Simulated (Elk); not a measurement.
**Band structure of YbSn**

```xyz
2
Lattice="3.5072 0.0000 0.0000 0.0000 3.5072 0.0000 0.0000 0.0000 4.4000" Properties=species:S:1:pos:R:3 pbc="T T T"
Yb    1.7536    1.7536    2.2000
Sn    0.0000    0.0000    0.0000
```

Atom numbers follow the list: Yb1, Sn2.

The geometry is COD entry 1541076, unchecked; take it as a test cell.

Semilocal functionals without a Hubbard term describe localised f shells poorly; where the shell is localised, the real material differs.

Spin–orbit coupling is left out, though it moves levels of the heavy atoms by tenths of an eV or more.

Computed with DFT, PBE, all-electron APW+lo, Dirac cores, scalar-relativistic bands in Elk 11.2.3 with local patches.

The runs use a Γ-centred 9×9×8 k mesh, Fermi–Dirac smearing of 0.0544 eV, R·Kmax = 8 on the mean sphere radius, lmax = 10, no spin polarisation; no run of a second program bears this one out, and levels, gaps and moments can depend on Elk's basis and start.

Points in fractions of the reciprocal vectors of this cell: Γ (0, 0, 0), X (0, 0.5, 0), M (0.5, 0.5, 0), Z (0, 0, 0.5), R (0, 0.5, 0.5), A (0.5, 0.5, 0.5). The path joins them by straight lines in the order Γ–X–M–Γ–Z–R–A–Z–X; legs that retrace an earlier one aren't tabulated. Energies are in eV from the Fermi level.

(1) List the levels at Z between -20 and 10 eV.

(2) List the levels at R between -20 and 10 eV.

(3) List the levels at M between -20 and 10 eV.

(4) What is the band gap?

## Answers

(1) -8.17, -4.95, -0.48, -0.43, -0.42 (×2), -0.40, -0.36 (×2), 1.06, 1.83 (×2), 3.59, 6.28, 6.72, 7.41, 8.89 (×2), 9.65 (×2), 9.78.

(2) -6.97, -2.93, -1.82, -0.65, -0.45, -0.44, -0.43, -0.42, -0.37, -0.34 (×2), 3.76, 4.43, 4.49, 5.14, 5.27, 7.91, 9.67.

(3) -5.71, -2.00 (×2), -0.58, -0.43 (×2), -0.36, -0.34, -0.29 (×2), 0.35, 2.07 (×2), 2.65, 2.91, 7.87 (×2), 7.97, 8.41.

(4) none: bands cross the Fermi level, a metal.

Cost: the Elk run behind this (2 atoms in its input) needed 2.5 min (wall time) on one thread (processor not recorded). Command: `OMP_NUM_THREADS=1 elk`.
